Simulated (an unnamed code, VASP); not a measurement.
This is a calculation of Cu3N for the unnamed code.

File input.yaml:

```yaml
crystal:
  lattice:
    - [3.7555477468, 0.0, 0.0]
    - [0.0, 3.7555477468, 0.0]
    - [0.0, 0.0, 3.7555477468]
  atoms:
    - { symbol: Cu, position: [0.0, 0.0, 0.5] }
    - { symbol: Cu, position: [0.0, 0.5, 0.0] }
    - { symbol: Cu, position: [0.5, 0.0, 0.0] }
    - { symbol: "N", position: [0.0, 0.0, 0.0] }
hamiltonian:
  xc: pbe
  pseudopotentials: { kind: paw }
kpoints:
  mp_grid: { grid: [7, 7, 7] }
scf:
  occupations: { method: fermi_dirac, width: 0.05 }
output:
  forces: true
  stress: true
  eigenvalues: true
```

Potentials or basis: unnamed-code PAW.

Run with:

```console
$ dft run input.yaml --threads 1 --pin off --max-ram 3584MiB --backend cpu --events-out ev --progress --plain --runs-dir out
```

Problem. Set up the same calculation for VASP 6.6.1. Potentials there: VASP PAW PBE potentials, release 64 (Cu, N).

Solution. As run (the cutoff follows the program's own potentials):

The input INCAR:

```
SYSTEM = Cu3N
ALGO = Normal
EDIFF = 1E-7
ENCUT = 520
GGA = PE
ISIF = 2
ISMEAR = -1
LASPH = .True.
LCHARG = .False.
LREAL = .False.
LWAVE = .False.
NBANDS = 27
NELM = 100
PREC = Accurate
SIGMA = 0.05
```

The input KPOINTS:

```
k-points
0
Gamma
  7 7 7
  0 0 0
```

File POSCAR:

```
Cu3N
1.0
    3.7555477468      0.0000000000      0.0000000000
    0.0000000000      3.7555477468      0.0000000000
    0.0000000000      0.0000000000      3.7555477468
Cu N
3 1
Direct
    0.0000000000      0.0000000000      0.5000000000
    0.0000000000      0.5000000000      0.0000000000
    0.5000000000      0.0000000000      0.0000000000
    0.0000000000      0.0000000000      0.0000000000
```

Potentials or basis: VASP PAW PBE potentials, release 64 (Cu, N).

Command:

```bash
$ cat potpaw_PBE.64/Cu/POTCAR potpaw_PBE.64/N/POTCAR > POTCAR
$ mpirun -np 1 vasp_std > vasp.out
```

Both were run:

|  | VASP | unnamed code | unnamed code less VASP |
| --- | --- | --- | --- |
| gap on the k mesh at the Fermi level (eV) | 0.92 | 0.91 | -0.013 |
| least direct gap on the mesh (eV) | 1.31 | 1.28 | -0.025 |
| pressure (GPa) | 8.1 | 7.4 | -0.61 |

With one functional, cell and mesh, what is left measures potentials, basis and numerics. The two sets of potentials don't hold the same shells in valence.

Caveats: an odd mesh through Γ misses points on the zone boundary, where band edges often lie (VASP); odd divisions of the mesh miss points on the zone boundary, where band edges often lie, so the gap on the mesh can be too wide (unnamed code).

How long it took:

|  | unnamed code | VASP |
| --- | --- | --- |
| wall time | 1.8 s | not given |
| run on | 1 thread | 1 core |
| processor | Intel Xeon at 2.3 GHz | AMD EPYC 9R45 (Zen 5) |
| launch command | `dft run input.yaml --threads 1 --pin off --max-ram 3584MiB --backend cpu --events-out ev --progress --plain --runs-dir out` | `mpirun -np 1 vasp_std > vasp.out` |

Each run was timed once on a shared host, so it is rough. A time includes anything else that the run computed. The unnamed code was a development build.
